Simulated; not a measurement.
Hg from a database structure: a single-point calculation in a plane-wave code (r2SCAN). The cell was relaxed beforehand with r2SCAN+rVV10.

```yaml
crystal:
  lattice:
    - [2.9929184076, 0.0, 0.5030871254]
    - [0.0, 5.4873317671, 0.0]
    - [-1.0450040493, 0.0, 2.8492808733]
  atoms:
    - { symbol: Hg, position: [0.749894716, 0.25, 0.7503329663] }
    - { symbol: Hg, position: [0.250105284, 0.75, 0.2496670337] }
kpoints:
  mp_grid: { grid: [8, 6, 8] }
  band_path:
    path:
      - [0.0, 0.0, 0.0]
      - [0.0, -0.5, 0.0]
      - [0.5, -0.5, 0.0]
      - [0.5, 0.0, 0.0]
      - [0.5, 0.0, -0.5]
      - [0.5, -0.5, -0.5]
      - [0.0, -0.5, -0.5]
      - [0.0, 0.0, -0.5]
      - [0.45, 0.0, -0.45]
    npoints: 1
hamiltonian:
  xc: r2scan
scf:
  occupations: { method: fermi_dirac, width: 0.02 }
  n_extra_bands: 4
output:
  forces: true
  stress: true
  eigenvalues: true
  write_density: true
  write_potential: true
  elf: true
  volumetric_format: npy
```

The output follows, shortened, with numbered blanks.
```
Pseudopotential: Hg, paw, valence charge 20, recommended cutoff 500 eV (meta_gga)
Functional definition: r2SCAN
Crystal: 2 atoms, lattice volume = 49.679 Å³
Basis set: ecut = 500 eV, 1251 PW (Γ)
Bands: 24, of which v1, the nominal top of the filled ones, is band 20 counted from 1 (19 counted from 0)
[1]
NSCF: frozen V_eff on 9 k-points
Free energy (F): -27655.644426 eV
Internal energy: -27655.644041 eV  (E = F + TS)
E sigma→0 (E₀):  -27655.644234 eV
Entropy (-TS):   -0.000385 eV (-0.192 meV/atom)
[2]
--- Stress (GPa, compression-positive) ---
[3]
--- Band table (eV; the first three rows and the last of 136) ---
[4]
```

The rows of the band table are 0: (0, 0, 0) = Γ, 1: (0, 0, 1/8), 2: (0, 0, 1/4), 135: (-1/2, -1/2, -1/2) = E.

Question: Fill in the blanks. They hold the stress, the Fermi energy and the band table, the symmetry found.

Answer:
```
[1]
Symmetry: 4 space group operations
Space group: P21/m (ITA 11)
[2]
Fermi energy:    13.835317 eV
[3]
        1.239704       0.000000       0.158180
        0.000000       1.804645       0.000000
        0.158180       0.000000       1.420848
  P = ⅓ Tr σ = 1.4884 GPa (14.884 kbar)
[4]
  k-point 0: bands = […, 7.1015, 7.4069, 7.4582, 7.4759, 7.6251, 11.2887, 12.3651, 23.7172, 23.9532, 26.9337]
  k-point 1: bands = […, 7.0588, 7.2672, 7.3453, 7.4015, 7.5378, 11.3932, 12.9304, 21.4967, 24.1864, 26.4791]
  k-point 2: bands = […, 6.9713, 7.0551, 7.2176, 7.2549, 7.4667, 11.8115, 14.3487, 18.0146, 22.6168, 24.0334]
  k-point 135: bands = […, 7.1593, 7.1593, 8.0947, 8.0947, 14.8779, 14.8779, 15.6366, 15.6366, 18.5744, 18.5744]
```
Only the leading digits can be foreseen; the rest is this run's record.

r2SCAN gives no gap: the lowest nominally empty band dips 3.41 eV below the top of the last filled one (its bottom at Γ, the top at Γ–A (0.90 of the way from Γ)), so the cell is a metal or semimetal at this level. With the atoms held, the mean pressure is +1.49 GPa (compression positive).

Command: `dft run input.yaml --threads 2 --pin off --max-ram 2211MiB --backend cpu --events-out ev --progress --plain --runs-dir out`. Wall time 13 s on 2 threads of Arm Neoverse V1, on a shared host; peak host memory 0.52 GiB.

No spin polarisation and no zero-point or thermal motion.

Spin-orbit coupling is left out, which matters wherever the heavy atoms make up the band edges.

Where bands overlap, v1 and c1 are numbered by the electron count and aren't everywhere filled or empty.
